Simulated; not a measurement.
Fe4C:

```
Fe C
1.0
    -3.04482    3.04482    1.23551
     3.04482   -3.04482    1.23551
     3.04482    3.04482   -1.23551
Fe C
4 1
Direct
  0.57428 0.76340 0.33768
  0.42572 0.23660 0.66232
  0.76340 0.42572 0.18912
  0.23660 0.57428 0.81088
  0.00000 0.00000 0.00000
```

The cell comes from a database or a generator and needn't be the stable form of this composition.

Base run:

| Item | Value |
| --- | --- |
| Program | unnamed code |
| Functional | PBE |
| Potentials or basis | built-in PAW |
| Cutoff | 420 eV (not typed: the program's choice for these potentials) |
| k mesh | 10 × 10 × 10 |
| Occupations | fermi-dirac, width 0.05 eV |
| Spin | collinear spin, ferromagnetic start |
| Starting moments | [3.0, 3.0, 3.0, 3.0, 0.0] μB |
| Fixed moment | 12 μB |

Its results: pressure 57.7 GPa; site moments Fe +2.75; C +0.14 μB; largest force 1.383 eV/Å.

After a change of settings the same cell gave: pressure 30.9 GPa; site moments Fe +2.19; C -0.14 μB; largest force 0.988 eV/Å. Which change was it?
A. fixed moment from 12 μB to 9 μB; moments at the start from [3.0, 3.0, 3.0, 3.0, 0.0] to [2.25, 2.25, 2.25, 2.25, 0.0]
B. fixed moment from 12 μB to 3 μB; moments at the start from [3.0, 3.0, 3.0, 3.0, 0.0] to [0.75, 0.75, 0.75, 0.75, 0.0]
C. fixed moment from 12 μB to 24 μB; moments at the start from [3.0, 3.0, 3.0, 3.0, 0.0] to [6.0, 6.0, 6.0, 6.0, 0.0]
D. fixed moment from 12 μB to 6 μB; moments at the start from [3.0, 3.0, 3.0, 3.0, 0.0] to [1.5, 1.5, 1.5, 1.5, 0.0]

A.

Caveats: the pressure on the cell as given is tens of GPa; the total moment is fixed, so each spin has its own Fermi level; the thresholds are loose for stress; forces of over 1 eV/Å show positions far from the minimum, so gaps and moduli don't describe the material at rest (some runs).

Timing: 7 timed runs behind this (PBE single point; inputs of 5 atoms) took 18 to 28 s of wall time each (median 20 s), on 2 threads of Arm Neoverse V2. Launch command: `dft run input.yaml --threads 2 --pin off --max-ram 5632MiB --backend cpu --events-out ev --progress --plain --runs-dir out`. The hosts were shared with other jobs. The program was a development build.
